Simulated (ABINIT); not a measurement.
A calculation with ABINIT 10.8.3 (patched build) of NaMgF3 (native input, structure from a POSCAR):

The input run.abi:

```
# Pseudopotentials
pp_dirpath "./"
pseudos "Mg.GGA_PBE-JTH.xml, Na.GGA_PBE-JTH.xml, F.GGA_PBE-JTH.xml"

# Structure
structure "poscar:POSCAR"
natom 5

# Plane-wave basis
ecut 40.0
pawecutdg 62.0

# k points
kptopt 1
ngkpt 7 7 7
nshiftk 1
shiftk 0.0 0.0 0.0

# Exchange and correlation
ixc 11

# Bands and occupations
nband 24
occopt 3
tsmear 0.05 eV

# SCF cycle
nstep 100
tolvrs 1.0e-9

# Output
iomode 3
prtwf 0
prtden 0
prteig 0
prtebands 0
```

The input POSCAR:

```
NaMgF3
1.0
    3.9508390000      0.0000000000      0.0000000000
    0.0000000000      3.9508390000      0.0000000000
    0.0000000000      0.0000000000      3.9508390000
Mg Na F
1 1 3
Direct
    0.5000000000      0.5000000000      0.5000000000  Mg
    0.0000000000      0.0000000000      0.0000000000  Na
    0.0000000000      0.5000000000      0.5000000000  F
    0.5000000000      0.0000000000      0.5000000000  F
    0.5000000000      0.5000000000      0.0000000000  F
```

Potentials or basis: JTH PAW PBE v2.0.

The run is started by

```sh
$ abinit run.abi > log 2>&1
```

The cell comes from a database or a generator and needn't be the stable form of this composition.

Problem. Write the same calculation in another form: ASE script, structure from a P1 CIF.

Solution. As run:

File run.py:

```python
import json, os
import numpy as np
from ase.units import GPa
from ase.calculators.abinit import Abinit, AbinitProfile
from ase.io import read

atoms = read('NaMgF3.cif')

profile = AbinitProfile(command='abinit', pp_paths=[os.path.abspath('pseudos')])
params = dict(
    pps='pawxml', xc='PBE',
    ecut=1088.4554,
    pawecutdg=1687.1059,
    kptopt=1,
    ngkpt=[7, 7, 7],
    nshiftk=1,
    shiftk=[0.0, 0.0, 0.0],
    ixc=11,
    nband=24,
    occopt=3,
    tsmear=0.05,
    nstep=100,
    tolvrs=1e-09,
    prtwf=0,
    prtden=0,
)

atoms.calc = Abinit(profile=profile, directory='run', **params)
energy = atoms.get_potential_energy()
forces = atoms.get_forces()
stress = atoms.get_stress()
print(f'energy {energy:.6f} eV')
print('forces (eV/A)')
print(np.round(forces, 5))
print('stress (GPa, Voigt, tension positive)', np.round(stress / GPa, 4))
json.dump(dict(energy=energy, forces=forces.tolist(), stress=stress.tolist(), cell=atoms.cell.tolist(), frac=atoms.get_scaled_positions(wrap=False).tolist()), open('results.json', 'w'))
```

File NaMgF3.cif:

```cif
data_NaMgF3
_cell_length_a 3.95083900
_cell_length_b 3.95083900
_cell_length_c 3.95083900
_cell_angle_alpha 90.00000000
_cell_angle_beta 90.00000000
_cell_angle_gamma 90.00000000
_space_group_name_H-M_alt 'P1'
_space_group_name_Hall 'P 1'
_space_group_IT_number 1
loop_
_space_group_symop_operation_xyz
'x,y,z'
loop_
_atom_site_label
_atom_site_type_symbol
_atom_site_symmetry_multiplicity
_atom_site_Wyckoff_symbol
_atom_site_fract_x
_atom_site_fract_y
_atom_site_fract_z
_atom_site_occupancy
Mg1 Mg 1 a 0.5000000000 0.5000000000 0.5000000000 1
Na1 Na 1 a 0.0000000000 0.0000000000 0.0000000000 1
F1 F 1 a 0.0000000000 0.5000000000 0.5000000000 1
F2 F 1 a 0.5000000000 0.0000000000 0.5000000000 1
F3 F 1 a 0.5000000000 0.5000000000 0.0000000000 1
```

Potentials or basis: JTH PAW PBE v2.0.

Launch:

```bash
$ python run.py
```

Both were run:

|  | native input, structure from a POSCAR | ASE script, structure from a P1 CIF |
| --- | --- | --- |
| Pressure | 0.4 GPa | 0.4 GPa |
| Band gap on the k mesh | 5.96 eV, indirect (least direct gap 6.36 eV) | 5.96 eV, indirect (least direct gap 6.36 eV) |
| Valence electrons inside the program's atomic spheres | Mg 8.29; Na 7.62; F 5.70 | Mg 8.29; Na 7.62; F 5.70 |

Keys that steer only the numerical path or the files written may differ.

Caveat: an odd mesh through Γ misses points on the zone boundary, where band edges often lie.

Of two timed runs behind this (PBE single point; inputs of 5 atoms), the shorter took 93 s of wall time and the longer 95 s, on one thread of Arm Neoverse V1. The hosts were shared with other jobs.
